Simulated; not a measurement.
**PH6NO4: 17O NMR of the central transition**

Cell: a computed structure from the Materials Project (it need not be an observed phase).

Space group I-42d (No. 122); a = 7.7367, c = 7.0355 Å.

```
site  Wyckoff  site symmetry       x       y       z
  H1      16e              1  0.3946  0.9870  0.3379
  H9       8d            .2.  0.3660  0.7500  0.6250
   P       4a           -4..  0.0000  0.5000  0.2500
   N       4b           -4..  0.5000  0.0000  0.2500
   O      16e              1  0.3626  0.9067  0.6234
```

One atom of each set is listed; the run and its k-mesh use a cell of 24 atoms with edges of 6.50, 6.50, 6.50 Å.

The numbers come from a DFT calculation (r2SCAN, plane waves and PAW, scalar-relativistic, 500 eV cutoff, Γ-centred 4×4×4 k-points, Fermi–Dirac smearing 0.02 eV).

17O has I = 5/2 and Q = -25.58 mb (Pyykkö 2018); at 23.5 T its Larmor frequency is ν₀ = 135.7 MHz. Only the quadrupole interaction is simulated: positions count from each site's isotropic chemical shift, and J coupling is left out, as are shift anisotropy and dipolar coupling, which fast spinning averages.

Task: Give C_Q, η, the quadrupolar product P_Q = |C_Q|(1 + η²/3)^½, the second-order isotropic shift and the breadth of the pattern (fast magic-angle spinning) for each O site.

Result: 

```json
{"site": "O", "first shell": "1 H at 1.21 Å, 1 P at 1.56 Å, angle 116°", "C_Q (MHz)": "-6.03", "η": "0.57", "P_Q (MHz)": "6.35", "δ_QIS (ppm)": "-13.1", "breadth (kHz)": "4.14"}
```

δ_QIS = −(ν_Q²/30ν₀²)[I(I+1) − 3/4](1 + η²/3) × 10⁶ ppm with ν_Q = 3|C_Q|/[2I(2I−1)]; it falls as 1/B₀² in ppm, and the breadth as 1/B₀ in kHz.

At this cell the principal stresses reach 5 GPa in size with r2SCAN, which can matter for small gradients. The largest force is 0.6 eV/Å, so the atoms aren't at the calculated equilibrium and relaxing them would move these values.

Hardware: 1 thread of Arm Neoverse V2 (aarch64; 8 cores open to the job, memory cap 2.5 GiB, no GPU), a shared host with a load of 1.0 a core. Wall time 38 s, CPU time 38 s, peak memory 0.87 GiB.
